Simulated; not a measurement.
Two runs on YSb

The geometry is COD entry 1537612, unchecked; take it as a test cell. It differs from other determinations.

First run: DFT, r2SCAN, all-electron LAPW, scalar-relativistic.

Command: `dft run input.yaml --threads 1 --pin off --max-ram 2048MiB --backend cpu --events-out ev --progress --plain --runs-dir out` The run took about 36 s on 1 thread of a shared machine.

```yaml
crystal:
  lattice:
    - [0.0, 3.095, 3.095]
    - [3.095, 0.0, 3.095]
    - [3.095, 3.095, 0.0]
  atoms:
    - { symbol: "Y", position: [0.5, 0.5, 0.5] }
    - { symbol: Sb, position: [0.0, 0.0, 0.0] }
kpoints:
  mp_grid: { grid: [9, 9, 9] }
scf:
  occupations: { method: fermi_dirac, width: 0.05 }
hamiltonian:
  xc: r2scan
  pseudopotentials: { kind: all_electron, lapw: { basis_error: 0.001 } }
output:
  forces: true
  stress: true
relax:
  f_tol: 0.005
  max_steps: 80
  cell: {}
```

Result: converged; relaxed volume 29.935 Å³/atom; 22 SCF iterations in all.

Spin–orbit coupling is left out, though it moves levels of the heavy atoms by tenths of an eV or more.

The input is then changed:

```diff
@@ -12,5 +12,5 @@
   occupations: { method: fermi_dirac, width: 0.05 }
 hamiltonian:
-  xc: r2scan
+  xc: rpbe
   pseudopotentials: { kind: all_electron, lapw: { basis_error: 0.001 } }
 output:
```

(1) Predict the outcome of the changed run.

Results:

(1) It converged; relaxed volume 30.708 Å³/atom; 26 SCF iterations in all.
